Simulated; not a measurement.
# Be₂B: levels along high-symmetry lines

```
Be B
1.0
     0.00000    2.33500    2.33500
     2.33500    0.00000    2.33500
     2.33500    2.33500    0.00000
Be B
2 1
Direct
  0.25000 0.25000 0.25000
  0.75000 0.75000 0.75000
  0.00000 0.00000 0.00000
```

Atoms are numbered in the order listed.

The geometry is COD entry 9009052, unchecked; take it as a test cell.

Method: DFT, PBEsol, all-electron LAPW, scalar-relativistic.

The runs use a Γ-centred 12×12×12 k mesh, Fermi–Dirac smearing of 0.03 eV, basis error target 1 meV/atom, no spin polarisation.

Points in fractions of the reciprocal vectors of this cell: Γ (0, 0, 0), X (0.5, 0, 0.5), U (0.625, 0.25, 0.625), K (0.375, 0.375, 0.75), L (0.5, 0.5, 0.5), W (0.5, 0.25, 0.75). The path runs Γ–X–U–K–Γ–L–W–X. Energies are in eV from the Fermi level; (×n) counts levels within 4 meV of each other, which need not be degenerate by symmetry.

List the levels at X between -5 and 4 eV.

-4.69, -2.37 (×2), 3.25.

List the levels at Γ between -5 and 4 eV.

2.67 (×3).

List the levels at U between -5 and 4 eV.

-4.51, -4.19, -1.66.

What is the band gap?

none: with an odd electron count and no spin polarisation the bands can't all be full, a metal in this set-up (in compounds, spin order or a distortion in a larger cell can open a gap).

Time and hardware: the run behind this (3 atoms in its input) took 7.8 s (wall time) on one thread of Arm Neoverse V1, with a peak memory of 0.25 GiB. The command was `dft run input.yaml --threads 1 --pin off --max-ram 4096MiB --backend cpu --events-out ev --progress --plain --runs-dir out`. The host was shared with other jobs. The program was a development build.
